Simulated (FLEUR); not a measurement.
# TiPd (Pm-3m) in FLEUR: further runs, part 2 of 2

FLEUR MaX-R8.1 (later development tree). Earlier steps stand in the parts before.

### Step 3. Equation of state, SCAN, 15.11 Å³/atom (volume scaled by 0.94)

Changes to inp.xml since step 2:

```diff
@@ -6,3 +6,3 @@
    <calculationSetup>
-      <cutoffs Kmax="4.43" Gmax="13.7" GmaxXC="13.7" numbands="0"/>
+      <cutoffs Kmax="4.56" Gmax="14.1" GmaxXC="14.1" numbands="0"/>
       <scfLoop itmax="80" minDistance="0.0001" maxIterBroyd="30" imix="Anderson" alpha="0.05" precondParam="0.0" spinf="2.0" sdNocoIR="T"/>
@@ -27,3 +27,3 @@
       <xi:include xmlns:xi="http://www.w3.org/2001/XInclude" href="sym.xml"> </xi:include>
-      <bulkLattice scale="1.0">
+      <bulkLattice scale="0.9795861087">
          <bravaisMatrix>
@@ -37,3 +37,3 @@
       <species name="Palladium (Pd)" element="Pd" atomicNumber="46">
-         <mtSphere radius="2.61" gridPoints="863" logIncrement="0.015"/>
+         <mtSphere radius="2.53" gridPoints="863" logIncrement="0.015"/>
          <atomicCutoffs lmax="10" lnonsphr="10"/>
@@ -54,3 +54,3 @@
       <species name="Titanium (Ti)" element="Ti" atomicNumber="22">
-         <mtSphere radius="2.21" gridPoints="731" logIncrement="0.016"/>
+         <mtSphere radius="2.15" gridPoints="731" logIncrement="0.016"/>
          <atomicCutoffs lmax="9" lnonsphr="9"/>
```

Potentials or basis: all-electron, FLAPW.

On the command line:

```sh
inpgen -f crystal.txt -profile fastHighL
# inp.xml edited to the form shown
fleur_MPI
```

Wall time 50 s (1 thread of Arm Neoverse V2, shared host); peak memory 0.08 GiB.

The run converged. Its results:

```yaml
Free_energy: -160592.9677 eV
Band_gap_on_the_k_mesh: none (metal or under the smearing width)
Valence_electrons_inside_the_program's_atomic_spheres: Pd 17.17; Ti 9.74 (radii Pd 2.53, Ti 2.15 bohr)
```

Caveat: the meta-GGA is that of a development version, with a GGA for the radial functions and cores and without core tails.

### Step 4. Equation of state, SCAN, 15.44 Å³/atom (volume scaled by 0.96)

Changes to inp.xml since step 3:

```diff
@@ -27,3 +27,3 @@
       <xi:include xmlns:xi="http://www.w3.org/2001/XInclude" href="sym.xml"> </xi:include>
-      <bulkLattice scale="0.9795861087">
+      <bulkLattice scale="0.9864848297">
          <bravaisMatrix>
```

On the command line:

```sh
inpgen -f crystal.txt -profile fastHighL
# inp.xml edited to the form shown
fleur_MPI
```

Wall time 51 s (1 thread of Arm Neoverse V2, shared host); peak memory 0.09 GiB.

Results (log left out):

```yaml
Free_energy: -160592.9788 eV
Band_gap_on_the_k_mesh: none (metal or under the smearing width)
Valence_electrons_inside_the_program's_atomic_spheres: Pd 17.14; Ti 9.72 (radii Pd 2.53, Ti 2.15 bohr)
```

Caveat: the meta-GGA is that of a development version, with a GGA for the radial functions and cores and without core tails.

### Step 5. Equation of state, SCAN, 16.08 Å³/atom

Changes to inp.xml since step 4:

```diff
@@ -27,3 +27,3 @@
       <xi:include xmlns:xi="http://www.w3.org/2001/XInclude" href="sym.xml"> </xi:include>
-      <bulkLattice scale="0.9864848297">
+      <bulkLattice scale="1.0000000000">
          <bravaisMatrix>
```

On the command line:

```sh
inpgen -f crystal.txt -profile fastHighL
# inp.xml edited to the form shown
fleur_MPI
```

Wall time 60 s (1 thread of Arm Neoverse V2, shared host); peak memory 0.09 GiB.

The run converged. Its results:

```yaml
Free_energy: -160592.9582 eV
Band_gap_on_the_k_mesh: none (metal or under the smearing width)
Valence_electrons_inside_the_program's_atomic_spheres: Pd 17.08; Ti 9.68 (radii Pd 2.53, Ti 2.15 bohr)
```

Caveat: the meta-GGA is that of a development version, with a GGA for the radial functions and cores and without core tails.

### Step 6. Equation of state, SCAN, 16.72 Å³/atom (volume scaled by 1.04)

Changes to inp.xml since step 5:

```diff
@@ -27,3 +27,3 @@
       <xi:include xmlns:xi="http://www.w3.org/2001/XInclude" href="sym.xml"> </xi:include>
-      <bulkLattice scale="1.0000000000">
+      <bulkLattice scale="1.0131594038">
          <bravaisMatrix>
```

Potentials or basis: all-electron, FLAPW.

On the command line:

```sh
inpgen -f crystal.txt -profile fastHighL
# inp.xml edited to the form shown
fleur_MPI
```

Wall time 69 s (1 thread of Arm Neoverse V2, shared host); peak memory 0.09 GiB.

It converged, with:

| Quantity | Value |
| --- | --- |
| Free energy | -160592.8895 eV |
| Band gap on the k mesh | none (metal or under the smearing width) |
| Valence electrons inside the program's atomic spheres | Pd 17.03; Ti 9.65 (radii Pd 2.53, Ti 2.15 bohr) |

Caveat: the meta-GGA is that of a development version, with a GGA for the radial functions and cores and without core tails.

### Step 7. Equation of state, SCAN, 17.04 Å³/atom (volume scaled by 1.06)

Changes to inp.xml since step 6:

```diff
@@ -27,3 +27,3 @@
       <xi:include xmlns:xi="http://www.w3.org/2001/XInclude" href="sym.xml"> </xi:include>
-      <bulkLattice scale="1.0131594038">
+      <bulkLattice scale="1.0196128224">
          <bravaisMatrix>
```

On the command line:

```sh
inpgen -f crystal.txt -profile fastHighL
# inp.xml edited to the form shown
fleur_MPI
```

It took 71 s on 1 thread of Arm Neoverse V2, shared host; peak memory 0.09 GiB.

It converged, with:

```yaml
Free_energy: -160592.8406 eV
Band_gap_on_the_k_mesh: none (metal or under the smearing width)
Valence_electrons_inside_the_program's_atomic_spheres: Pd 17.00; Ti 9.63 (radii Pd 2.53, Ti 2.15 bohr)
```

Caveat: the meta-GGA is that of a development version, with a GGA for the radial functions and cores and without core tails.

### Step 8. Equation of state, SCAN

Potentials or basis: all-electron, FLAPW.

This step only gathers the single runs of the series.

What came out:

```
Equilibrium volume : 15.51 Å³/atom
Bulk modulus       : 175 GPa
```

Energy against volume, from the lowest point:
| volume (Å³/atom) | energy (meV/atom) |
| --- | --- |
| 15.114 | 5.57 |
| 15.436 | 0.00 |
| 16.079 | 10.32 |
| 16.722 | 44.64 |
| 17.043 | 69.10 |

Caveat: the meta-GGA is that of a development version, with a GGA for the radial functions and cores and without core tails.
